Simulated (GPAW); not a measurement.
Runs of GPAW 26.7.0 on Se. Symmetry: P3_121, No. 152, trigonal system. The conventional cell has a = 4.366 Å, b = 4.366 Å, c = 4.954 Å, α = 90.00°, β = 90.00°, γ = 120.00°. Around Se (site symmetry 2) lie 2 Se at 2.37 Å. 

| task | level | potentials or basis | cell | k mesh | cutoff (eV) | eigensolver | optimizer | fmax | max steps | target pressure | gap on the mesh (eV) | pressure (GPa) |
| --- | --- | --- | --- | --- | --- | --- | --- | --- | --- | --- | --- | --- |
| relaxation of cell and atoms | BLYP+D3(BJ) | PAW data sets generated in the run's folder for this functional, pw | relaxed to -1 GPa | 5 × 5 × 4 | 600 | davidson | LBFGS | 0.02 eV/Å | 60 | -1 GPa | (b) | -1.0 |
| one-shot levels of the hybrid HSE06 | LDA | the program's PAW data sets (release 1.2.1) made for this functional, pw | as given | 4 × 4 × 4 | 500 | - | - | - | - | - | 1.08 | -1.3 |
| relaxation of cell and atoms | RPBE+D3 | the program's PAW data sets (release 1.2.1) made for this functional, pw | relaxed | 5 × 5 × 4 | 600 | - | BFGS | 0.02 eV/Å | 60 | - | (a) | 0.0 |
| band structure | GLLB-SC | the program's PAW data sets (release 1.2.1) made for this functional, pw | as given | 5 × 5 × 4 | 600 | - | - | - | - | - | 1.72 | - |

Alike in all rows: no spin polarisation; smearing fermi-dirac 0.05 eV.

Q: Estimate the missing entries.

A: (a) 1.21; (b) 0.99.

Caveats: an odd mesh through Γ misses points on the zone boundary, where band edges often lie (some runs); the real-space grid changes only in steps as the cell moves (some runs); the cutoff is short for stress and forces, so pressures can be off by a GPa or more (some runs); energy and the plain gap are those of the semilocal run (some runs); the hybrids' values are one shot on its orbitals and mesh (some runs); the GLLB-SC gap is the Kohn-Sham gap of the path plus the derivative discontinuity (some runs); a model potential gives levels but no total energy (some runs).

A k mesh can miss the band edges, and the runs leave out spin-orbit coupling on Se.

Timing: 4 timed runs behind this (inputs of 3 atoms) took 77 s to 19 min of wall time each, on one thread of Arm Neoverse V1. Of these: GLLB-SC band structure, 77 s; RPBE+D3 cell relaxation, 2.8 min; BLYP+D3(BJ) cell relaxation, 3.4 min. This isn't a like-for-like benchmark. The hosts were shared, so the times are rough.
